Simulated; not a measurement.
Input of a run:

The input input.yaml:

```yaml
crystal:
  lattice:
    - [-2.645994, 2.645994, 5.256855]
    - [2.645994, -2.645994, 5.256855]
    - [2.645994, 2.645994, -5.256855]
  atoms:
    - { symbol: Ga, position: [0.25, 0.75, 0.5] }
    - { symbol: Ga, position: [0.5, 0.5, 0.0] }
    - { symbol: Co, position: [0.0, 0.0, 0.0], spin: 2.0 }
    - { symbol: S, position: [0.632808, 0.125131, 0.011471] }
    - { symbol: S, position: [0.378663, 0.367192, 0.492323] }
    - { symbol: S, position: [0.874869, 0.88634, 0.507677] }
    - { symbol: S, position: [0.11366, 0.621337, 0.988529] }
hamiltonian:
  xc: pbe
  pseudopotentials: { kind: paw }
magnetization:
  spin_polarized: true
kpoints:
  mp_grid: { grid: [7, 7, 7] }
scf:
  occupations: { method: gaussian, width: 0.1 }
output:
  forces: true
  stress: true
  eigenvalues: true
```

Potentials or basis: built-in PAW.

Launch:

```bash
$ dft run input.yaml --threads 4 --pin off --max-ram 11264MiB --backend cpu --events-out ev --progress --plain --runs-dir out
```

**Question.** Predict the absolute moment.

**Answer.** 3.01 μB per cell.

**Question.** Predict the pressure.

**Answer.** 0.2 GPa.

**Question.** Estimate the net moment.

**Answer.** 3.00 μB per cell.

**Question.** Estimate the largest force.

**Answer.** 0.006 eV/Å.

Forces on the atoms (eV/Å):
```
Ga   0.000  0.000  0.000
Ga   0.000  0.000  0.000
Co   0.000  0.000  0.000
S    0.004  0.003 -0.003
S   -0.003  0.004  0.003
S    0.003 -0.004  0.003
S   -0.004 -0.003 -0.003
```

Caveat: odd divisions of the mesh miss points on the zone boundary, where band edges often lie, so the gap on the mesh can be too wide; a cell with one magnetic atom can't hold antiferromagnetic order, which such compounds often take.

Run time: a run of the PBE single point behind this (7 atoms in its input) needed 29 s of wall time on 4 threads of Arm Neoverse V1, with a peak memory of 0.79 GiB. The host was shared with other jobs. The program was a development build.
